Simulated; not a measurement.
# RbH2N: the band gap up the ladder of functionals

An exercise on one series of results from a longer session: the logs are not shown, and one member is left open.

Code: an electronic-structure code. PAW datasets, plane waves. Computed at 0 K without zero-point motion; spin polarisation is off.

## The cell

The cell was relaxed beforehand with r2SCAN.

Space group P2_1/m (No. 11), monoclinic; conventional cell a = 4.823 Å, b = 3.955 Å, c = 6.419 Å, β = 97.9°, 15.16 Å³ an atom. Around Rb lie 6 H at 2.89–3.02 Å and 5 N at 2.95–3.23 Å; around H lie 1 N at 1.02 Å; around N lie 2 H at 1.02 Å.

Structure file:

Space group P2_1/m (No. 11). a = 4.823 Å, b = 3.955 Å, c = 6.419 Å, α = 90.00°, β = 97.87°, γ = 90.00°
```tsv
atom	site	symmetry	x	y	z
Rb	2e	m	0.2101	0.2500	0.3031
H	4f	1	0.3247	0.4495	0.8682
N	2e	m	0.2813	0.2500	0.7673
```

The first run:

input.yaml reads:

```yaml
crystal:
  lattice:
    - [4.8232662549, 0.0, 0.0422191764]
    - [0.0, 3.9548565524, 0.0]
    - [-0.9350248664, 0.0, 6.350497304]
  atoms:
    - { symbol: Rb, position: [0.2100712906, 0.25, 0.3030539029] }
    - { symbol: Rb, position: [0.7899287094, 0.75, 0.6969460971] }
    - { symbol: H, position: [0.3247135623, 0.4494717786, 0.8682436337] }
    - { symbol: H, position: [0.6752864377, 0.9494717786, 0.1317563663] }
    - { symbol: H, position: [0.6752864377, 0.5505282214, 0.1317563663] }
    - { symbol: H, position: [0.3247135623, 0.0505282214, 0.8682436337] }
    - { symbol: "N", position: [0.2812561206, 0.25, 0.7672837994] }
    - { symbol: "N", position: [0.7187438794, 0.75, 0.2327162006] }
kpoints:
  mp_grid: { grid: [6, 6, 4] }
  band_path:
    path:
      - [0.0, 0.0, 0.0]
      - [8.52392197938e-36, 0.5, -7.972016896914e-18]
      - [1.326338324941e-18, 0.5, 0.5]
      - [7.741586927421e-19, -1.059785268003e-35, 0.5]
      - [0.0, 0.0, 0.0]
      - [-0.5, -1.127988623805e-18, 0.5]
      - [-0.5, 0.5, 0.5]
      - [8.52392197938e-36, 0.5, -7.972016896914e-18]
      - [-0.5, 0.5, -4.177389706932e-17]
      - [-0.5, -1.127988623805e-18, -4.177389706932e-17]
      - [0.0, 0.0, 0.0]
    npoints: 10
hamiltonian:
  xc: pbe
scf:
  occupations: { method: fermi_dirac, width: 0.02 }
  n_extra_bands: 6
output:
  forces: true
  stress: true
  eigenvalues: true
  write_density: true
  write_potential: true
  elf: true
  volumetric_format: npy
```

The run is started by

```bash
dft run input.yaml --threads 4 --pin off --max-ram 5529MiB --backend cpu --events-out ev --progress --plain --runs-dir out
```

Steps of the session up to this table: PBE bands along the symmetry lines; Single point with r2SCAN; Single point with HSE06; PBE+SOC at the same geometry; PBE0.

One of the session's tables, all rows but one given; the rest of the session is left out.

| level | gap (eV) |
| --- | --- |
| PBE | 2.06 |
| r2SCAN | 2.53 |
| HSE06 | 3.36 |
| PBE+SOC | 2.06 |
| PBE0 | ? |

**Question.** Estimate the row for PBE0.

The run gave: gap (eV): 4.09. In the column «gap (eV)» it is the highest.

Meshes: PBE 6×6×4, r2SCAN 6×6×4, HSE06 4×4×2, PBE+SOC 6×6×4, PBE0 4×4×2

PBE gives the least gap, 2.06 eV, and PBE0 the largest, 4.09 eV. Against HSE06, PBE is short by 1.30 eV, at 61 % of it, and r2SCAN 75 %. PBE0 lies 0.73 eV above HSE06, which differs from it by screening the long-range exchange.

To keep in mind: Warnings in the runs' records: stress exchange threshold loose, stress scf threshold loose.

Cost: 5 timed runs behind this (inputs of 8 atoms) needed 4.6 to 39 s of wall time each (median 23 s), on 4 threads of Arm Neoverse V1. Of these: PBE band structure, 4.6 s; r2SCAN single point, 7.8 s; PBE0 single point, 38 s; HSE06 single point, 39 s. The times give a sense of scale, and aren't a controlled comparison. The hosts were shared, so the times are rough. The program was a development build.
